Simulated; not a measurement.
BN: O on a N site

Method: DFT PBE, scalar-relativistic, plane waves, PAW. (420 eV cutoff, 2×2×2 k-mesh, Gaussian smearing of 0.01 eV, collinear spin in charge 0 alone)

Host crystal, relaxed:

```cif
data_structure
_symmetry_space_group_name_H-M 'P 1'
_symmetry_Int_Tables_number 1
_cell_length_a 2.5122
_cell_length_b 2.5122
_cell_length_c 8.3432
_cell_angle_alpha 90.000
_cell_angle_beta 90.000
_cell_angle_gamma 120.000
_cell_volume 45.60
loop_
_atom_site_label
_atom_site_type_symbol
_atom_site_fract_x
_atom_site_fract_y
_atom_site_fract_z
_atom_site_occupancy
B1 B 0.33333 0.66667 0.25000 1
B2 B 0.66667 0.33333 0.75000 1
N1 N 0.33333 0.66667 0.75000 1
N2 N 0.66667 0.33333 0.25000 1
```

Supercell of 48 atoms, rows in host cell vectors: 0 0 1; 2 -2 0; 2 4 0. Atoms relax at the host's cell, keeping the symmetry that the supercell leaves at the site. The cell is small, so energies carry finite-size errors of tenths of an eV. The host's Kohn–Sham gap is 4.40 eV. Atoms are taken from and returned to the elements' standard states. Charged cells are corrected for image charges with the computed static dielectric tensor (mean 4.4) and aligned with the host's potential at far atoms (alignment terms reach 0.34 eV; the program doubts the alignment in some charges, where it is up to 0.34 eV). No band-filling term is added, and the Fermi level counts from the host's valence band top.

Defect: O on a N site set at (0.333, 0.667, 0.750) of the host cell. Before relaxation its nearest neighbours are 3 B at 1.45 Å.

```tsv
charge	E_f at the valence band top (eV)	over the neutral state (eV)	moment (μB)	largest move (Å)	atoms near the site
+1	-1.92	-3.44	0.00	0.05	3 B at 1.50 Å
0	1.52	0.00	1.00	0.04	3 B at 1.49 Å
-1	6.29	4.78	0.00	0.03	3 B at 1.48 Å
```

Among the charges computed the stable one is +1 at the valence band top, changing to 0 at 3.44 eV. In charge -1 the extra carrier would gain by moving to a band edge of the host, so it isn't bound in the gap. In charge 0, -1 the cell has partly filled bands: a level of the defect may be part filled, the carrier may sit in the host's bands, or levels may cross between the k points, so transitions that involve it are doubtful.

Run times: 7 of the runs behind this (inputs of 2 to 48 atoms) took 0.82 to 52 s of wall time each (median 14 s), on 1 to 8 threads of Intel Xeon 6975P-C (Granite Rapids), where recorded. Among them: PBE single point, 2.5 s on 4 threads; PBE relaxation (3 runs), 14 to 52 s each on 4 threads. Launch command of the longest: `dft run input.yaml --threads 4 --pin off --max-ram 6144MiB --backend cpu --events-out ev --progress --plain --runs-dir out`. This isn't a like-for-like benchmark. Some machines were shared with other jobs. The program was a development build.
